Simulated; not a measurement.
# SnP (I4mm): notebook

Aim: see how the results for SnP move with the level of theory and the settings. Levels: PBE, PBEsol, PBE+D3(BJ). Tasks: single point, molecular dynamics.

All numbers are computed with an electronic-structure code; they aren't measurements. Logs are shortened: lines on timing, memory, paths and dates and some standing lists are left out, and cuts for length are marked.

## Step 1: The structure

The structure is tetragonal, space group I4mm (No. 107). Conventional cell: a = 3.841 Å, b = 3.841 Å, c = 6.070 Å, α = 90.00°, β = 90.00°, γ = 90.00°. Sn (site symmetry 4mm) is surrounded by 5 P at 2.61 to 2.75 Å. P (site symmetry 4mm) has 5 Sn at 2.61 to 2.75 Å as nearest neighbours.

The cell comes from a database or a generator and needn't be the stable form of this composition.

## Step 2: Single point, PBE

input.yaml reads:

```yaml
crystal:
  lattice:
    - [-1.9203422812, 1.9203422812, 3.0350411077]
    - [1.9203422812, -1.9203422812, 3.0350411077]
    - [1.9203422812, 1.9203422812, -3.0350411077]
  atoms:
    - { symbol: Sn, position: [0.0006089, 0.0006089, 0.0] }
    - { symbol: P, position: [0.5713921, 0.5713921, 0.0] }
kpoints:
  mp_grid: { grid: [7, 7, 7] }
scf:
  occupations: { method: fermi_dirac, width: 0.04 }
hamiltonian:
  xc: pbe
  pseudopotentials: { kind: all_electron, lapw: { basis_error: 0.003 } }
output:
  forces: true
  stress: true
  eigenvalues: true
```

Potentials or basis: all-electron LAPW, scalar-relativistic.

On the command line:

```sh
$ dft run input.yaml --threads 1 --pin off --max-ram 2560MiB --backend cpu --events-out ev --progress --plain --runs-dir out
```

Standard output:

```text
Warning: RAYON_NUM_THREADS=1 ignored (pool sized by the plan → 1); use --threads N
LAPW: plane waves up to 7.169 Å⁻¹, error target 3.0e-3 eV per atom; small_component_spin mean_spin; P in spheres of 1.124 Å, 13 of its electrons in bands, Dirac shells []; Sn in spheres of 1.481 Å, 22 of its electrons in bands, Dirac shells [] (how accurate: hamiltonian.pseudopotentials.lapw.basis_error, Limitations)
Engine: dft, x86_64-unknown-linux-gnu
Pseudopotentials: kind: all_electron
Pseudopotential: Sn, LAPW, valence charge 22, lapw/all_electron/scalar/gaussian/Sn, Koelling and Harmon's equation, gaussian nucleus
Pseudopotential: P, LAPW, valence charge 13, lapw/all_electron/scalar/gaussian/P, Koelling and Harmon's equation, gaussian nucleus
Functional definition: PBE
  parameter kappa = 0.804
  parameter beta = 0.06672455060314922
  exchange = pbe_x(kappa = kappa, mu = beta*pi^2/3)
  correlation = pbe_c(beta = beta)
Crystal: 2 atoms, lattice volume = 44.769 Å³
Basis set: ecut = 195.83406762078238 eV, 283 PW (Γ), FFT grids on a1+a3, a2+a3, a3, exchange–correlation at level 2
Bands: 22, of which v1, the nominal top of the filled ones, is band 18 counted from 1 (17 counted from 0)
Symmetry: 8 space group operations
Space group: I4mm (ITA 107), of the structure as read, at distance tolerance 3.6e-5 Å
k-points: 40 of 343 (time reversal used)
Non-local potential: Sn, projectors of the file, none
Non-local potential: P, projectors of the file, none
Initial density: superposition of atomic densities (chi_scale 0.1, normalization cell, long waves kept (reshape's long-wave potential 0.00 eV rms))
Initial wavefunctions: plane waves of lowest kinetic energy (no species holds an atomic orbital)
Functional: x = pbe(κ = 0.804, μ = 0.2195149727645171), c = pbe(β = 0.06672455060314922)
iter 1 solved again at ethr=1.89e-3 eV; its pass at ethr=1.00e-1 eV (dr2=6.62e-1 eV) is discarded
SCF iter   1: F=—  HF=-177398.617532 eV  |F-HF|=—  |Δ(HF+E_count)|=         —  Δρ=2.86e-2  dr2=6.63e-1  ethr=1.89e-3  ⟨swp⟩=2.0  Hψ=5793  notcnv=0
preconditioner: auto → Kerker (q_TF=auto, 2.619 Å⁻¹)  [metal: Δε(μ)=0.063 eV  Ē_g=17.905 eV  σ=0.040 eV  W_gap=0.37  n_scr=14 (ndim 8)  ℏωp=24.2 eV  f_vac=0.000  D(μ)=1.34/eV (n_scr^D=14)]
SCF iter   2: F=—  HF=-177398.456235 eV  |F-HF|=—  |Δ(HF+E_count)|=   1.61e-1  Δρ=1.65e-2  dr2=2.03e-1  ethr=1.89e-3  ⟨swp⟩=2.0  Hψ=2569  notcnv=0
preconditioner: auto → none  [insulator: Δε(μ)=0.126 eV  Ē_g=18.226 eV  σ=0.040 eV  W_gap=0.65  n_scr=14 (ndim 8)  ℏωp=24.2 eV  f_vac=0.000  D(μ)=0.99/eV (n_scr^D=8)  ε∞_Penn≈2.8]
iter 3 solved again at ethr=1.24e-5 eV; its pass at ethr=5.80e-4 eV (dr2=4.35e-3 eV) is discarded
SCF iter   3: F=—  HF=-177398.420110 eV  |F-HF|=—  |Δ(HF+E_count)|=   3.61e-2  Δρ=3.84e-3  dr2=4.35e-3  ethr=1.24e-5  ⟨swp⟩=2.0  Hψ=4396  notcnv=0
SCF iter   4: F=—  HF=-177398.422395 eV  |F-HF|=—  |Δ(HF+E_count)|=   2.29e-3  Δρ=1.18e-3  dr2=6.41e-4  ethr=1.24e-5  ⟨swp⟩=2.8  Hψ=2484  notcnv=0
SCF iter   5: F=—  HF=-177398.421384 eV  |F-HF|=—  |Δ(HF+E_count)|=   1.01e-3  Δρ=3.24e-4  dr2=5.88e-5  ethr=1.83e-6  ⟨swp⟩=2.8  Hψ=2432  notcnv=0
SCF iter   6: F=—  HF=-177398.421386 eV  |F-HF|=—  |Δ(HF+E_count)|=   1.97e-6  Δρ=5.41e-5  dr2=2.23e-6  ethr=1.68e-7  ⟨swp⟩=2.0  Hψ=2396  notcnv=0
SCF iter   7: F=-177398.421385 eV  HF=-177398.421385 eV  |F-HF|=7.99e-8  |Δ(HF+E_count)|=   6.52e-7  Δρ=1.50e-5  dr2=9.09e-8  ethr=6.38e-9  ⟨swp⟩=2.8  Hψ=2433  notcnv=0
SCF 1 converged in 7 iterations: F = -177398.421385 eV  dr2 = 9.09e-8
SCF converged after 7 iterations
Free energy (F): -177398.421385 eV
Harris-Foulkes:  -177398.421385 eV  (|F-HF|=7.99e-8)
Internal energy: -177398.417100 eV  (E = F + TS)
E sigma→0 (E₀):  -177398.419243 eV
Entropy (-TS):   -0.004285 eV (-2.142 meV/atom)
Fermi energy:    11.916148 eV
--- Per-component energies (eV) ---
  E_band       = -1667.531940
  E_kinetic    = 186126.095700
  E_xc         = -5129.431844
  E_electrostatic = -358395.080957  (all electrons and nuclei)
  E_smearing   = -0.004285  (= −TS)
  E_closure    = 0.000000  (closes the sum)
  E_atoms      = -177389.234610  (free atoms, spherical and without spin; not in F)
  Σ components = -177398.421385   (vs F -177398.421385, Δ=0.00e0)
  Basis errors (estimates in eV, not in F): energy 1.2e-3 per atom: plane waves 1.1e-3 (6.2e-4 summed), levels above the bands 8.6e-74, relativity 1.5e-8, radial functions 8.5e-5, core shells 7.5e-9; eigenvalues (radial functions only) 2.5e-5; not estimated: angular momenta, meshes, grids; target (lapw.basis_error) 3.0e-3; muffin-tin radii P 1.124 Å, Sn 1.481 Å
--- Forces (eV/Å), atoms counted from 1 ---
  atom   1  Sn     0.00000000     0.00000000     0.12385547
  atom   2  P     -0.00000000    -0.00000000    -0.12383888
  max |Σ_I F_I| component: 1.66e-5 eV/Å
--- Stress (GPa, compression-positive) ---
        1.625657      -0.000000       0.000000
       -0.000000       1.625657      -0.000000
        0.000000      -0.000000       1.029139
  P = ⅓ Tr σ = 1.4268 GPa (14.268 kbar)
--- Band table (eV; the first three rows and the last of 40) ---
  k-point 0: bands = ["-156.5455", "-117.5626", "-107.0389", "-107.0389", "-107.0135", "-73.3519", "-73.3519", "-73.3484", "-9.6178", "-9.6123", "-9.5995", "-9.5881", "-9.5881", "-1.0872", "9.9930", "10.4650", "10.4650", "10.9337", "15.8129", "16.6661", "16.6661", "17.1943"]
  k-point 1: bands = ["-156.5455", "-117.5626", "-107.0389", "-107.0389", "-107.0135", "-73.3519", "-73.3519", "-73.3484", "-9.6152", "-9.6058", "-9.6010", "-9.5915", "-9.5832", "-0.7202", "7.9254", "9.8369", "10.3502", "13.0100", "15.1210", "15.7575", "16.0544", "18.0209"]
  k-point 2: bands = ["-156.5455", "-117.5626", "-107.0389", "-107.0389", "-107.0135", "-73.3520", "-73.3520", "-73.3485", "-9.6348", "-9.6000", "-9.5999", "-9.5744", "-9.5722", "0.3399", "6.4572", "8.7658", "9.0938", "10.9655", "14.5903", "16.4815", "17.3410", "19.4016"]
  k-point 39: bands = ["-156.5455", "-117.5626", "-107.0389", "-107.0389", "-107.0135", "-73.3519", "-73.3519", "-73.3485", "-9.6483", "-9.6159", "-9.5942", "-9.5611", "-9.5581", "1.3530", "4.8215", "7.2472", "9.0619", "10.3204", "15.5488", "18.4623", "19.2594", "19.2895"]
```

It took 5.2 s on 1 thread of Intel Xeon 6975P-C (Granite Rapids), shared host; peak memory 0.34 GiB.

What came out:

- Free energy: -177398.4214 eV
- Pressure: 1.4 GPa
- Largest force: 0.124 eV/Å
- Band gap on the k mesh: none (metal or under the smearing width)

Forces in eV/Å, atoms in the order of the input:
```
Sn   0.000  0.000  0.124
P    0.000  0.000 -0.124
```

Caveat: the k mesh is thin for a metal, which can move the energy by tens of meV per atom.

## Step 3: Single point, PBEsol

input.yaml reads:

```yaml
crystal:
  lattice: { a: 4.0727022331, b: 4.0727022331, c: 4.0727022331, alpha: 123.7345664296, beta: 123.7345664296, gamma: 83.6447641532 }
  atoms:
    - { symbol: Sn, position: [0.0006089, 0.0006089, 0.0] }
    - { symbol: P, position: [0.5713921, 0.5713921, 0.0] }
kpoints:
  mp_grid: { grid: [10, 10, 10] }
scf:
  occupations: { method: fermi_dirac, width: 0.01 }
hamiltonian:
  xc: pbesol
  pseudopotentials: { kind: all_electron, datasets: crystal }
output:
  forces: true
  stress: true
  wannier:
    kmesh: [6, 6, 6]
    projections: [{ species: P, l: p }, { species: Sn, l: s }]
    disentanglement: { window: [-16, 20] }
```

Potentials or basis: all-electron PAW datasets made for the crystal.

On the command line:

```sh
$ dft run input.yaml --threads 1 --pin off --max-ram 2560MiB --backend cpu --events-out ev --progress --plain --runs-dir out
```

Run time: 99 s. Hardware: 1 thread of Intel Xeon 6975P-C (Granite Rapids), shared host; peak memory 0.8 GiB.

Results (log left out):

| Item | Value |
| --- | --- |
| Free energy | -177308.4830 eV |
| Pressure | -1.7 GPa |
| Largest force | 0.106 eV/Å |
| Band gap on the k mesh | none (metal or under the smearing width) |

Forces on the atoms (eV/Å):
```
Sn   0.079  0.071  0.000
P   -0.079 -0.071  0.000
```

Stress tensor (GPa, compression positive):
```
-1.74 -0.11  0.00
-0.11 -1.71  0.00
 0.00  0.00 -1.61
```

Levels at points of the mesh, in eV from the Fermi level:
```csv
k point,band 6,band 7,band 8,band 9,band 10,band 11,band 12
"(0.00, 0.00, 0.00)",-13.13,-2.07,-1.55,-1.55,-1.08,3.74,4.59
"(0.00, 0.00, -0.50)",-9.98,-6.02,-5.73,-4.04,-2.91,1.73,6.18
"(0.00, -0.50, 0.00)",-10.86,-8.52,-2.02,-0.83,0.55,1.76,2.06
"(-0.50, -0.50, -0.50)",-10.79,-7.17,-3.39,-3.19,-3.19,2.71,7.75
```

## Step 4: Molecular dynamics, PBE+D3(BJ) (atoms moved at random, drawn with an rms of 0.02 Å)

input.yaml reads:

```yaml
crystal:
  lattice:
    - [-1.9203422812, 1.9203422812, 3.0350411077]
    - [1.9203422812, -1.9203422812, 3.0350411077]
    - [1.9203422812, 1.9203422812, -3.0350411077]
  atoms:
    - { symbol: Sn, position: [-0.003657, -0.004921, -0.005809] }
    - { symbol: P, position: [0.57024, 0.57189, -0.001263] }
kpoints:
  mp_grid: { grid: [8, 8, 8] }
scf:
  occupations: { method: fermi_dirac, width: 0.01 }
hamiltonian:
  xc: pbe
  dispersion: d3bj
  pseudopotentials: { kind: all_electron, lapw: { basis_error: 0.0005 } }
output:
  forces: true
  stress: true
md:
  timestep: 2
  n_steps: 10
  ensemble: nve
  temperature: 100
  initial_velocities: maxwell_boltzmann
  seed: 443052
```

Potentials or basis: all-electron LAPW, scalar-relativistic.

On the command line:

```sh
$ dft run input.yaml --threads 1 --pin off --max-ram 2560MiB --backend cpu --events-out ev --progress --plain --runs-dir out
```

Standard output:

```text
Warning: md: disabling space-group detection — thermal motion breaks the input geometry's symmetry, so no spatial operation reduces the k-mesh or symmetrises the density; time reversal is kept, so that k and −k are solved as one point where they differ and the mesh holds both, and exact exchange and, on two spinor components, a DFT+U term hold to it where the run has them: on two components no moment then forms, and a state that bears one, which a typed moment (crystal.atoms[].spin; refused beside efield: under a hybrid functional) reaches, can lie lower, under hf by electronvolts; crystal.symmetry.detect: false (a key that needs symmetry detection or time reversal refuses this as the deck is read) with time_reversal: false beside it drops time reversal too
Warning: RAYON_NUM_THREADS=1 ignored (pool sized by the plan → 1); use --threads N
LAPW: plane waves up to 8.447 Å⁻¹, error target 5.0e-4 eV per atom; small_component_spin mean_spin; P in spheres of 1.104 Å, 13 of its electrons in bands, Dirac shells []; Sn in spheres of 1.410 Å, 22 of its electrons in bands, Dirac shells [] (how accurate: hamiltonian.pseudopotentials.lapw.basis_error, Limitations)
[... 9 set-up lines as earlier in the session ...]
Crystal: 2 atoms, lattice volume = 44.769 Å³
Basis set: ecut = 271.8568547537543 eV, 461 PW (Γ), exchange–correlation at level 2
Bands: 22, of which v1, the nominal top of the filled ones, is band 18 counted from 1 (17 counted from 0)
Symmetry: 1 space group operations
k-points: 260 of 512 (time reversal used)
[... 5 set-up lines as earlier in the session ...]
iter 1 solved again at ethr=1.95e-3 eV; its pass at ethr=1.00e-1 eV (dr2=6.84e-1 eV) is discarded
SCF iter   1: F=—  HF=-177399.416943 eV  |F-HF|=—  |Δ(HF+E_count)|=         —  Δρ=2.91e-2  dr2=6.85e-1  ethr=1.95e-3  ⟨swp⟩=2.0  Hψ=37946  notcnv=0
preconditioner: auto → Kerker (q_TF=auto, 2.619 Å⁻¹)  [metal: Δε(μ)=0.013 eV  Ē_g=17.921 eV  σ=0.010 eV  W_gap=0.28  n_scr=14 (ndim 8)  ℏωp=24.2 eV  f_vac=0.000  D(μ)=1.11/eV (n_scr^D=10)]
[... 90 lines left out ...]
iter 1 solved again at ethr=3.67e-8 eV; its pass at ethr=1.00e-1 eV (dr2=1.28e-5 eV) is discarded
SCF iter   1: F=—  HF=-177399.215658 eV  |F-HF|=—  |Δ(HF+E_count)|=         —  Δρ=2.75e-4  dr2=5.29e-5  ethr=3.67e-8  ⟨swp⟩=5.0  Hψ=34071  notcnv=0
eigensolver tolerance schedule calibrated: the retry pair's looser diagonalisation under-reported the residual by θ = 0.76 (0.12/decade); ethr = c·dr2/N_el runs at the constant in force after the calibration composes with the one it found (an armed cap, an earlier calibration), c = 7.2e-2
preconditioner: auto → none  [insulator: Δε(μ)=0.046 eV  Ē_g=18.334 eV  σ=0.010 eV  W_gap=0.81  n_scr=14 (ndim 8)  ℏωp=24.2 eV  f_vac=0.009  D(μ)=0.24/eV (n_scr^D=0)  ε∞_Penn≈2.7]
SCF iter   2: F=—  HF=-177399.215642 eV  |F-HF|=—  |Δ(HF+E_count)|=   1.55e-5  Δρ=9.45e-5  dr2=2.69e-6  ethr=3.67e-8  ⟨swp⟩=3.0  Hψ=16666  notcnv=0
SCF iter   3: F=—  HF=-177399.215642 eV  |F-HF|=—  |Δ(HF+E_count)|=   7.64e-8  Δρ=3.86e-5  dr2=4.44e-7  ethr=5.54e-9  ⟨swp⟩=2.0  Hψ=15483  notcnv=0
iter 4 solved again at ethr=3.32e-11 eV; its pass at ethr=9.17e-10 eV (dr2=1.61e-8 eV) is discarded
SCF iter   4: F=—  HF=-177399.215642 eV  |F-HF|=—  |Δ(HF+E_count)|=   9.53e-8  Δρ=5.65e-6  dr2=1.61e-8  ethr=3.32e-11  ⟨swp⟩=2.0  Hψ=27066  notcnv=0
SCF iter   5: F=-177399.215642 eV  HF=-177399.215642 eV  |F-HF|=2.62e-10  |Δ(HF+E_count)|=   3.67e-9  Δρ=1.11e-6  dr2=6.14e-10  ethr=3.32e-11  ⟨swp⟩=2.4  Hψ=15598  notcnv=0
SCF 11 converged in 5 iterations: F = -177399.215642 eV  dr2 = 6.14e-10
md step    10: t =    20.00 fs  T =    92.1 K  F+E_penalty+E_count = -177399.21564226 eV  E_kin = 0.011908 eV  conserved = -177399.20373430 eV  P_inst = -1.0852 GPa  (5 SCF iters)
SCF converged after 5 iterations
Free energy (F): -177399.215642 eV
Harris-Foulkes:  -177399.215642 eV  (|F-HF|=2.62e-10)
Internal energy: -177399.215542 eV  (E = F + TS)
E sigma→0 (E₀):  -177399.215592 eV
Entropy (-TS):   -0.000100 eV (-0.050 meV/atom)
Fermi energy:    12.115136 eV
--- Per-component energies (eV) ---
  E_band       = -1667.262010
  E_kinetic    = 186126.362141
  E_xc         = -5129.452774
  E_electrostatic = -358395.344766  (all electrons and nuclei)
  E_disp       = -0.780143  (pairwise vdW)
  E_smearing   = -0.000100  (= −TS)
  E_closure    = 0.000000  (closes the sum)
  E_atoms      = -177389.234610  (free atoms, spherical and without spin; not in F)
  Σ components = -177399.215642   (vs F -177399.215642, Δ=0.00e0)
  Basis errors (estimates in eV, not in F): energy 2.2e-4 per atom: plane waves 2.0e-4 (1.1e-4 summed), levels above the bands 1.2e-222, relativity 1.6e-8, radial functions 2.0e-5, core shells 3.5e-8; eigenvalues (radial functions only) 1.4e-7; not estimated: angular momenta, meshes, grids; target (lapw.basis_error) 5.0e-4; muffin-tin radii P 1.104 Å, Sn 1.410 Å
--- Forces (eV/Å), atoms counted from 1 ---
  atom   1  Sn    -0.15158743    -0.03900079     0.01817805
  atom   2  P      0.15159232     0.03900198    -0.01817739
  max |Σ_I F_I| component: 4.89e-6 eV/Å
--- Stress (GPa, compression-positive) ---
       -1.301645       0.076546      -0.253586
        0.076546      -1.289352      -0.041426
       -0.253586      -0.041426      -0.835214
  P = ⅓ Tr σ = -1.1421 GPa (-11.421 kbar)
--- MD trajectory: 10 steps, t = 0.0 → 20.0 fs ---
  final state: T = 92.1 K   F+E_penalty+E_count = -177399.21564226 eV   E_kin = 0.011908 eV
  conserved energy: peak-to-peak 3.339e-6 eV (1.670e-6 eV/atom) over 20.0 fs
```

md.tsv:

```text
# step	time_fs	lagrangian_ev	e_kin_ev	conserved_ev	temperature_k	n_scf	instantaneous_pressure_gpa	pulay_correction_pressure_gpa	volume_ang3	basis_selection	selection_volumetric_strain	selection_max_deviatoric_strain	pulay_correction_read	pulay_correction_kernel_widenings	a_ang	b_ang	c_ang	alpha_deg	beta_deg	gamma_deg	quantum_kinetic_energy_ev	gyration_radius_ang	target_temperature_k	e_deformation_potential
0	0.000000	-1.7739921666e5	1.2925999893e-2	-1.7739920373e5	100.0000	11	-8.9431762036e-1	nan	nan	nan	nan	nan	nan	nan	nan	nan	nan	nan	nan	nan	nan	nan	nan	0.0000000000e0
[... 8 lines left out ...]
9	18.000000	-1.7739921637e5	1.2630127075e-2	-1.7739920374e5	97.7110	2	-1.0671343847e0	nan	nan	nan	nan	nan	nan	nan	nan	nan	nan	nan	nan	nan	nan	nan	nan	0.0000000000e0
10	20.000000	-1.7739921564e5	1.1907958508e-2	-1.7739920373e5	92.1241	5	-1.0852499086e0	nan	nan	nan	nan	nan	nan	nan	nan	nan	nan	nan	nan	nan	nan	nan	nan	0.0000000000e0
```

Run time: 4.4 min. Hardware: 1 thread of Intel Xeon 6975P-C (Granite Rapids), shared host; peak memory 0.76 GiB.

The path:
```csv
step,potential energy change (eV),largest force (eV/Å),pressure (GPa),temperature (K)
1,0.0000,0.1677,-0.96,100
2,-0.0005,0.1536,-0.98,104
3,-0.0009,0.1402,-1.00,107
4,-0.0011,0.1283,-1.02,109
5,-0.0012,0.1188,-1.04,109
6,-0.0012,0.1131,-1.06,109
7,-0.0011,0.1124,-1.08,108
8,-0.0008,0.1173,-1.09,106
9,-0.0003,0.1272,-1.11,102
10,0.0003,0.1410,-1.13,98
11,0.0010,0.1576,-1.14,92
```

## Step 5: For comparison

An earlier run on the cell as given: functional PBE; potentials or basis all-electron LAPW, scalar-relativistic; cutoff 227 eV (chosen from the basis error); basis error allowed 0.001 eV/atom; k mesh 10 × 10 × 10; occupations fermi-dirac, width 0.05 eV; no spin polarisation.

- Pressure: 1.5 GPa
- Largest force: 0.125 eV/Å
- Band gap on the k mesh: none (metal or under the smearing width)
- Loewdin charges: Sn +0.34; P -0.27 e

## Step 6: The runs side by side

```csv
task,level,potentials or basis,cell,k mesh,cutoff (eV),smearing,basis error allowed,gap on the mesh (eV),pressure (GPa),largest force (eV/Å)
single point,PBE,"all-electron LAPW, scalar-relativistic",as given,7 × 7 × 7,196,fermi-dirac 0.04 eV,0.003 eV/atom,none,1.4,0.12
single point,PBEsol,all-electron PAW datasets made for the crystal,as given,10 × 10 × 10,270,fermi-dirac 0.01 eV,-,none,-1.7,0.11
molecular dynamics,PBE+D3(BJ),"all-electron LAPW, scalar-relativistic","atoms moved at random, drawn with an rms of 0.02 Å",8 × 8 × 8,-,fermi-dirac 0.01 eV,0.0005 eV/atom,-,-,-
single point,PBE,"all-electron LAPW, scalar-relativistic",as given,10 × 10 × 10,227,fermi-dirac 0.05 eV,0.001 eV/atom,none,1.5,0.13
```

Alike in all rows: no spin polarisation.

Caveats: the k mesh is thin for a metal, which can move the energy by tens of meV per atom (some runs).

Compare energies only between runs with the same functional and basis.
